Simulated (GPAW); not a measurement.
The system is ZnNi.

```
Zn Ni
1.0
     2.90830    0.00000    0.00000
     0.00000    2.90830    0.00000
     0.00000    0.00000    2.90830
Zn Ni
1 1
Direct
  0.50000 0.50000 0.50000
  0.00000 0.00000 0.00000
```

Base run:

- Program: GPAW 26.7.0
- Functional: LDA
- Potentials or basis: the program's PAW data sets (release 1.2.1) made for this functional
- Cutoff: 600 eV
- Basis: pw
- k mesh: 9 × 9 × 9
- Occupations: gaussian, width 0.1 eV
- Spin: collinear spin, ferromagnetic start
- Starting moments: [0.0, 1.0] μB

Its results: band gap on the k mesh none (metal or under the smearing width); pressure -15.6 GPa; net moment 0.00 μB per cell.

Q: The run is repeated on the same cell with these changes: potentials or basis from the program's PAW data sets (release 1.2.1) made for this functional to JTH PAW 2.0, LDA; occupations from gaussian, width 0.1 eV to fermi-dirac, width 0.05 eV; valence electrons from 28 to 30. What comes out?

A: Band gap on the k mesh none (metal or under the smearing width); pressure -17.2 GPa; net moment 0.00 μB per cell.

Caveats: so large a pressure means that the cell lies far from this level's equilibrium, or that cutoff or potentials fall short; the stock nickel data set gives pressures a few GPa off other programs (some runs); the program truncates these outside data sets (some runs).

Not every run made on this cell is shown here.

Timing: of two timed runs behind this (inputs of 2 atoms), the shorter took 48 s of wall time and the longer 1.8 min, on one thread of Arm Neoverse V1 or Intel Xeon Platinum 8259CL (Skylake/Cascade Lake). Among them: LDA single point, 48 s. The hosts were shared, so the times are rough.
